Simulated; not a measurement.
Runs of the program on LiPb. It takes space group R-3m (No. 166, trigonal). The conventional cell has a = 4.987 Å, b = 4.987 Å, c = 6.188 Å, α = 90.00°, β = 90.00°, γ = 120.00°. Pb (site symmetry -3m) is surrounded by 8 Li at 3.06 to 3.09 Å. Around Li (site symmetry -3m) lie 8 Pb at 3.06 to 3.09 Å.

| task | level | cell | k mesh | points for each segment of the path | gap on the mesh (eV) | pressure (GPa) | relaxed volume (Å³/atom) |
| --- | --- | --- | --- | --- | --- | --- | --- |
| band structure | PBEsol | as given | 6 × 6 × 6 | 14 | none | (a) | - |
| relaxation of cell and atoms | BLYP+D4 | relaxed | 8 × 8 × 8 | - | none | 0.0 | 22.35 |
| relaxation of cell and atoms | BLYP | relaxed | 8 × 8 × 8 | - | none | 0.0 | 24.23 |
| relaxation of cell and atoms | BLYP+D3(BJ) | relaxed | 8 × 8 × 8 | - | none | 0.0 | 20.59 |
| relaxation of cell and atoms | PBEsol | relaxed | 6 × 6 × 6 | - | none | 0.0 | (b) |

Alike in all rows: potentials or basis built-in PAW; no spin polarisation; cutoff (eV) 420; smearing fermi-dirac 0.05 eV.

Problem. Estimate the missing entries.

Solution. (a) -1.1; (b) 21.52.

Caveats: the PAW data sets come from PBE, with cores solved anew for the run's functional, which leaves a small shift of forces and pressure; the plane-wave basis is chosen anew once the cell has moved, so the energies of steps on either side of that aren't comparable (some runs); the potentials were made for another functional, which shifts forces and pressure (some runs); pairwise dispersion overbinds metals, which lowers pressure and volume (some runs).

A k mesh can miss the band edges, and the runs leave out spin-orbit coupling on Pb.

A gap of «none» marks a metal or a gap under the smearing width.

Not every run made on this cell is shown here.

Wall-clock times with 2 atoms in the input: PBEsol band structure, 1.9 s; PBEsol cell relaxation, 3.9 s; BLYP+D4 cell relaxation, 7.2 s; BLYP cell relaxation, 9.7 s; BLYP+D3(BJ) cell relaxation, 9.8 s. They ran on 2 threads of Arm Neoverse V1. Launch command: `dft run input.yaml --threads 2 --pin off --max-ram 5632MiB --backend cpu --events-out ev --progress --plain --runs-dir out`. This isn't a like-for-like benchmark. The hosts were shared, so the times are rough. The program was a development build.
